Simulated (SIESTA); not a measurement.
The system is Fe.

```
Fe
1.0
     0.00000    1.94174    1.96511
     1.49844    0.00000    1.96511
     1.49844    1.94174    0.00000
Fe
1
Direct
  0.00000 0.00000 0.00000
```

| Item | Value |
| --- | --- |
| Program | SIESTA 5.4.2 |
| Task | single point |
| Functional | PBE |
| Potentials or basis | PseudoDojo 0.4 standard (PBE files) |
| Basis | DZP (energy shift 0.003 Ry; two zetas on semicore shells) |
| Grid cutoff | 800 Ry |
| Energy shift | 0.003 Ry |
| k mesh | 13 × 13 × 13 |
| Occupations | fermi-dirac, width 0.05 eV |
| Spin | collinear spin, ferromagnetic start |
| Starting moments | [3.0] μB |

On this cell: pressure 0.5 GPa; net moment 2.28 μB per cell; site moments Fe +2.28 μB; band gap on the k mesh none (metal or under the smearing width).

The same run follows on a disturbed copy (cell strained at random at fixed volume):

```
Fe
1.0
     0.02266    1.95064    1.98371
     1.54059    0.03774    1.96369
     1.53438    1.92558    0.04203
Fe
1
Direct
  0.00146 0.98934 0.00323
```

Q: What changes?

A: The energy (extrapolated to zero smearing) moves by +16.3 meV/atom; pressure 1.1 GPa; net moment 2.30 μB per cell; site moments Fe +2.30 μB; band gap on the k mesh none (metal or under the smearing width).

Stress tensor (GPa, compression positive):
```
-5.85 -0.72 -1.34
-0.72  5.82 -2.97
-1.34 -2.97  3.46
```

Caveats: short orbitals over semicore shells can move pressures by several GPa; the basis of atomic orbitals isn't converged, which shifts pressures, moduli and gaps.

Two timed runs behind this (PBE single point) needed 70 s of wall time each, on one thread of Arm Neoverse V2. Launch command of the longer: `siesta Fe.fdf > Fe.out 2>&1`. The hosts were shared with other jobs, which can slow a run.
